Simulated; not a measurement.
# TaCo2: a trial structure relaxed

Aim: relax TaCo2 from this start, structure listed in a database for this formula (P6_3/mmc, No. 194), and see where it ends.

Program: an electronic-structure code. Level of theory: DFT PBE, scalar-relativistic, plane waves, PAW. These are calculated values, not measurements.

## (1) The structure to begin with

It takes space group P6_3/mmc (No. 194, hexagonal). The conventional cell has a = 4.786 Å, b = 4.786 Å, c = 7.760 Å, α = 90.00°, β = 90.00°, γ = 120.00°. Ta (site symmetry 3m) has 12 Co at 2.75 to 2.82 Å and 4 Ta at 2.91 to 2.98 Å as nearest neighbours. Co (site symmetry mm2) has 6 Co at 2.34 to 2.44 Å as nearest neighbours. Co (site symmetry -3m) is surrounded by 6 Co at 2.40 Å.

Coordinates:

```cif
data_structure
_symmetry_space_group_name_H-M 'P 1'
_symmetry_Int_Tables_number 1
_cell_length_a 4.7864
_cell_length_b 4.7864
_cell_length_c 7.7597
_cell_angle_alpha 90.000
_cell_angle_beta 90.000
_cell_angle_gamma 120.000
_cell_volume 153.96
loop_
_atom_site_label
_atom_site_type_symbol
_atom_site_fract_x
_atom_site_fract_y
_atom_site_fract_z
_atom_site_occupancy
Ta1 Ta 0.66667 0.33333 0.55807 1
Ta2 Ta 0.33333 0.66667 0.44193 1
Ta3 Ta 0.66667 0.33333 0.94193 1
Ta4 Ta 0.33333 0.66667 0.05807 1
Co1 Co 0.17024 0.34047 0.75000 1
Co2 Co 0.17024 0.82976 0.75000 1
Co3 Co 0.82976 0.65953 0.25000 1
Co4 Co 0.34047 0.17024 0.25000 1
Co5 Co 0.65953 0.82976 0.75000 1
Co6 Co 0.00000 0.00000 0.50000 1
Co7 Co 0.82976 0.17024 0.25000 1
Co8 Co 0.00000 0.00000 0.00000 1
```

(A quick probe on a coarse mesh, which set the mesh and smearing, is not shown.)

## (3) Rough relaxation on the coarse mesh

input.yaml reads:

```yaml
crystal:
  lattice:
    - [4.786391789, 0.0, 0.0]
    - [-2.3931958945, 4.1451368817, 0.0]
    - [0.0, 0.0, 7.75973698]
  atoms:
    - { symbol: Ta, position: [0.66666667, 0.33333333, 0.55806612] }
    - { symbol: Ta, position: [0.33333333, 0.66666667, 0.44193388] }
    - { symbol: Ta, position: [0.66666667, 0.33333333, 0.94193388] }
    - { symbol: Ta, position: [0.33333333, 0.66666667, 0.05806612] }
    - { symbol: Co, position: [0.17023729, 0.34047458, 0.75], spin: 0.61 }
    - { symbol: Co, position: [0.17023729, 0.82976271, 0.75], spin: 0.61 }
    - { symbol: Co, position: [0.82976271, 0.65952542, 0.25], spin: 0.61 }
    - { symbol: Co, position: [0.34047458, 0.17023729, 0.25], spin: 0.61 }
    - { symbol: Co, position: [0.65952542, 0.82976271, 0.75], spin: 0.61 }
    - { symbol: Co, position: [0.0, 0.0, 0.5], spin: 1.08 }
    - { symbol: Co, position: [0.82976271, 0.17023729, 0.25], spin: 0.61 }
    - { symbol: Co, position: [0.0, 0.0, 0.0], spin: 1.08 }
basis:
  ecutwfc: 420
kpoints:
  mp_grid: { grid: [6, 6, 2] }
hamiltonian:
  xc: pbe
scf:
  occupations: { method: gaussian, width: 0.1 }
  lower_state_search: "off"
output:
  forces: true
  stress: true
  eigenvalues: true
  populations: true
magnetization:
  spin_polarized: true
relax:
  adjacent_minimum: "off"
  f_tol: 0.04
  max_steps: 70
  cell: { stress_tol: 0.4 }
```

Command:

```sh
> dft run input.yaml --threads 1 --pin off --max-ram 2560MiB --backend cpu --events-out ev --progress --plain --runs-dir out
```

The session goes on with these runs: the relaxation.

Q: Predict the outcome of this session.

As calculated:

Formation energies count from the elements, computed with the same settings in runs not shown here.

| quantity | value |
| --- | --- |
| cell | a = 4.765 Å, b = 4.765 Å, c = 7.743 Å, α = 90.00°, β = 90.00°, γ = 120.00° |
| space group | P6_3/mmc (No. 194) |
| volume | 12.69 Å³/atom |
| gap on the mesh | none (metal) |
| formation energy from the elements | -0.223 eV/atom |
| largest moment | 0.70 μB |

In words: The space group stayed P6_3/mmc, and from the first guess the volume went from 12.83 to 12.69 Å³/atom. With -0.22 eV/atom it lies under the elements, which doesn't yet make it stable against other compounds of them. The runs treat Ta without spin-orbit coupling.

Wall time of the runs with 12 atoms in the input: PBE single point, 2.5 min; PBE cell relaxation (2 runs), 6.6 to 28 min each. They ran on one thread of Arm Neoverse V1. Each time covers all that its run computed. The hosts were shared with other jobs. The program was a development build.
